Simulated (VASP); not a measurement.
Here is a VASP 6.6.1 calculation.

Contents of INCAR:

```
SYSTEM = Sr3SnO
PREC     = Accurate       ! precision mode
ENCUT    = 520            ! plane-wave cutoff, eV
EDIFF    = 1E-7           ! SCF threshold, eV
ISMEAR   = -1             ! smearing method
SIGMA    = 0.05           ! smearing width, eV
LREAL    = .FALSE.        ! projectors in reciprocal space
LASPH    = .TRUE.         ! aspherical terms in the spheres
NELM     = 60             ! most SCF steps
ALGO     = Normal         ! electronic algorithm
ISIF     = 2              ! what is computed and relaxed
LWAVE    = .FALSE.        ! write WAVECAR
LCHARG   = .TRUE.         ! write CHGCAR
GGA      = PE             ! functional
IVDW     = 13             ! dispersion correction
LELF     = .TRUE.         ! ELF
LVHAR    = .TRUE.       
NBANDS   = 33             ! bands
```

File KPOINTS:

```
Automatic mesh
0
G
  5 5 5
  0 0 0
```

Contents of POSCAR:

```
Sr3SnO
1.0
    5.1295567244      0.0000000000      0.0000000000
    0.0000000000      5.1295567244      0.0000000000
    0.0000000000      0.0000000000      5.1295567244
Sn Sr O
1 3 1
Direct
    0.0000000000      0.0000000000      0.0000000000
    0.5000000000      0.5000000000      0.0000000000
    0.5000000000      0.0000000000      0.5000000000
    0.0000000000      0.5000000000      0.5000000000
    0.5000000000      0.5000000000      0.5000000000
```

Potentials or basis: VASP PAW PBE potentials, release 64 (Sn_d, Sr_sv, O).

Launch:

```console
$ cat potpaw_PBE.64/Sn_d/POTCAR potpaw_PBE.64/Sr_sv/POTCAR potpaw_PBE.64/O/POTCAR > POTCAR
$ mpirun -np 1 vasp_std > vasp.out
```

(1) What does it give for the band gap on the k mesh?

(2) Predict the dispersion energy per atom.

(3) Estimate the pressure.

Answers

(1) none (metal or under the smearing width).

(2) -0.187 eV.

(3) 0.2 GPa.

Caveat: pairwise dispersion overbinds metals, which lowers pressure and volume.

Timing: the PBE+D4 single point behind this (5 atoms in its input) needed 46 s of wall time on one MPI rank of Intel Xeon Platinum 8488C (Sapphire Rapids). The host was shared with other jobs, which can slow a run.
